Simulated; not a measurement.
**ScCd: strain energy, fitted**

ScCd, Pm-3m, a = 3.543 Å. The structure is a Materials Project entry; whether it is the stable form wasn't checked. The program: PBE, PAW, 420 eV, Γ-centred 12×12×12 mesh on 2 atoms, Gaussian smearing 0.10 eV; no spin polarisation. Series: biaxial strain in the a-b plane, c and atoms relaxed; x is the strain in per cent. y is the free energy over the unstrained cell, V0 = 22.236 Å³/atom.

```
x (%) y (meV/atom)
 -3.0             ?
 -2.0          3.45
 -1.0          0.90
  0.0          0.00
  1.0          0.94
  2.0          3.81
  3.0          8.63
```

Q: Fit y = c2 x² + c3 x³ to the other rows, turn c2 into a modulus, and predict the missing energy.

A: Least squares on the rows shown. y = 0.9038 x² + 0.01898 x³. In eV per unit strain² c2 is 9.038; M is the biaxial modulus (E = M V0 ε²): 9.038 × 160.2 / (22.236) = 65 GPa. At x = -3.0 the fit asked for gives 7.62 meV/atom. The run gave 7.34 meV/atom, so the fit is 0.28 meV/atom too high, 3.2 % of the span of the series, against an rms of 0.02 meV/atom on the fitted rows. The row lies outside the fitted range. With a term in x⁴ added, a fit to the same known rows predicts 7.41 meV/atom, so most of the miss is curvature that the known rows already hold.

Wall-clock times with 2 atoms in the input, where recorded: PBE single point, 3.1 s; PBE cell relaxation (6 runs), 12 to 15 s each. They ran on one thread (processor not recorded). The times give a sense of scale, and aren't a controlled comparison. The program was a development build.
